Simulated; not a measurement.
## LuAsO₄ in the zircon structure

**What was measured.** A cell as deposited of tetragonal LuAsO4 (space group I4_1/amd), temperature not stated, from the Crystallography Open Database (1973, doi:10.1107/S0567740873002098), has a, c = 6.949, 6.227 Å and 12.53 Å³/atom.

Method: PBE, scalar-relativistic; no spin polarisation; PAW, 420 eV, 6×6×6 k-mesh, Gaussian smearing of 0.05 eV. The datasets are the program's generated set soft_2.

```cif
data_structure
_symmetry_space_group_name_H-M 'P 1'
_symmetry_Int_Tables_number 1
_cell_length_a 5.8939
_cell_length_b 5.8939
_cell_length_c 5.8939
_cell_angle_alpha 106.541
_cell_angle_beta 106.541
_cell_angle_gamma 115.505
_cell_volume 156.29
loop_
_atom_site_label
_atom_site_type_symbol
_atom_site_fract_x
_atom_site_fract_y
_atom_site_fract_z
_atom_site_occupancy
As1 As 0.50000 0.50000 0.00000 1
As2 As 0.25000 0.75000 0.50000 1
Lu1 Lu 0.75000 0.25000 0.50000 1
Lu2 Lu 0.00000 0.00000 0.00000 1
O1 O 0.13848 0.32070 0.81778 1
O2 O 0.61152 0.92930 0.68222 1
O3 O 0.24708 0.92930 0.31778 1
O4 O 0.50292 0.32070 0.18222 1
O5 O 0.67930 0.86152 0.18222 1
O6 O 0.07070 0.75292 0.68222 1
O7 O 0.07070 0.38848 0.31778 1
O8 O 0.67930 0.49708 0.81778 1
```

The start was a prototype's sites filled with these elements; the Crystallography Open Database holds the compound in this structure.

The geometry was relaxed with PBE and stays fixed; the gap of the first row includes a band path, the others are on their meshes. A negative pressure means that the level wants a smaller cell.

| level | k-mesh | gap (eV) | P (GPa) | f electrons (Löwdin) | rough cost (core-min) |
| --- | --- | --- | --- | --- | --- |
| PBE | 6×6×6 | 3.67 | 0.0 | 13.99 | – |
| PBEsol | 6×6×6 | 3.57 | -5.3 | 13.99 | 0.3 |
| r²SCAN | 6×6×6, 500 eV | 4.32 | -6.1 | 13.99 | 0.7 |
| PBE with spin–orbit coupling | 6×6×6 | 3.67 | -0.1 | 13.99 | 3 |

(1) Give the gap and the pressure for LDA (6×6×6).

Answer:

(1) Gap 3.49 eV, pressure -10.4 GPa; cost about 20 core-seconds.

**Why the levels differ.**

To first order a pressure P at this geometry moves the equilibrium volume by ΔV/V ≈ P/B0, with B0 = 125 GPa from PBE's equation of state: r²SCAN −6.11/125.0 = −4.9 %, about 12.4 Å³/atom; PBEsol −5.33/125.0 = −4.3 %, about 12.5 Å³/atom; LDA −10.36/125.0 = −8.3 %, about 11.9 Å³/atom (from 13.02). These are estimates, not relaxations, and those over 6 % overshoot where the cell shrinks, since it stiffens.

The database's cell has 12.53 Å³/atom; among these estimates PBEsol comes closest.

The pressures rise from LDA over PBEsol to PBE. The gradient terms favour an uneven density and so weaken the binding; PBEsol's are smaller than PBE's, and LDA has none.

Spin–orbit coupling leaves the gap on the mesh nearly as it is, so the states at the edges carry little orbital momentum on heavy atoms, or both edges shift alike.

**Against experiment.** PBE gives 7.050, 6.290 Å and 13.02 Å³/atom, +3.9 % in volume (+1.3 % in length) from the database's cell. PBE usually overestimates volumes by a few per cent.

Kohn–Sham gaps of semilocal functionals lie under measured ones, often by a third or more.

Pressures are a third of the stress tensor's trace; costs are rough, on shared cores (Intel(R) Xeon(R) Gold 6455B (Sapphire Rapids)).

LuAsO₄ comes out as a wide-gap insulator with an essentially filled 4f shell, as expected for Lu³⁺ beside arsenate groups. The gap probably separates oxygen 2p states from empty As–O antibonding and Lu 5d states. Spin–orbit coupling would split a 4f-derived valence edge strongly, while a full shell leaves no empty 4f states to form the conduction edge. The unchanged gap of 3.67 eV therefore suggests that the 4f levels don't form the valence-band top.

Gap and preferred volume don't follow one another across the functionals. PBEsol and r²SCAN ask for similar contractions, yet at the same geometry r²SCAN opens the gap to 4.32 eV while PBEsol narrows it slightly, probably because r²SCAN's orbital-dependent potential separates filled and empty states more. The volume estimates of these two functionals lie too close together to rank them firmly against the measured cell. The preference for zircon over monazite, familiar for small rare-earth ions, remains untested without a competing structure.
